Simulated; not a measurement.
Start of a relaxation, (111) slab as cut from the bulk (InP, Fm-3m (No. 225), (1 1 1) face):

```
CELL_PARAMETERS angstrom
3.86019 0.00000 0.00000
-1.93010 3.34302 0.00000
0.00000 0.00000 24.45550
ATOMIC_POSITIONS crystal
In 0.66667 0.33333 0.30668
P 0.00000 0.00000 0.37112
In 0.33333 0.66667 0.43556
P 0.66667 0.33333 0.50000
In 0.00000 0.00000 0.56444
P 0.33333 0.66667 0.62888
In 0.66667 0.33333 0.69332
```

Computed with an electronic-structure code, DFT PBEsol, scalar-relativistic, plane waves, PAW. Cutoff 420 eV; k points 9×9×1 on the computed 7-atom cell (Γ-centred); Gaussian smearing, width 0.10 eV; no spin polarisation. The cell repeats along c with a dipole correction in the vacuum.

All atoms are free. The cell is fixed. Force threshold 0.02 eV/Å.

| step | E − E_final (eV) | largest force (eV/Å) |
| --- | --- | --- |
| 1 | 0.027 | 0.250 |
| 2 | 0.030 | 0.407 |
| 3 | 0.003 | 0.083 |
| 4 | 0.002 | 0.067 |
| 5 | 0.000 | 0.012 |
| 6 | 0.000 | 0.012 |

Task: What is the final structure?

Result:
```yaml
crystal:
  lattice:
    - [3.86019, 0.00000, 0.00000]
    - [-1.93010, 3.34302, 0.00000]
    - [0.00000, 0.00000, 24.45550]
  atoms:
    - { symbol: In, position: [0.66667, 0.33333, 0.31113] }
    - { symbol: P, position: [0.00000, 0.00000, 0.37228] }
    - { symbol: In, position: [0.33333, 0.66667, 0.43576] }
    - { symbol: P, position: [0.66667, 0.33333, 0.50000] }
    - { symbol: In, position: [0.00000, 0.00000, 0.56424] }
    - { symbol: P, position: [0.33333, 0.66667, 0.62772] }
    - { symbol: In, position: [0.66667, 0.33333, 0.68887] }
```

The reference crystal is the rock-salt form of InP, which isn't its usual structure.

Cost: 1 run of about 2.4 core-minutes, on Arm Neoverse V1 (shared hosts).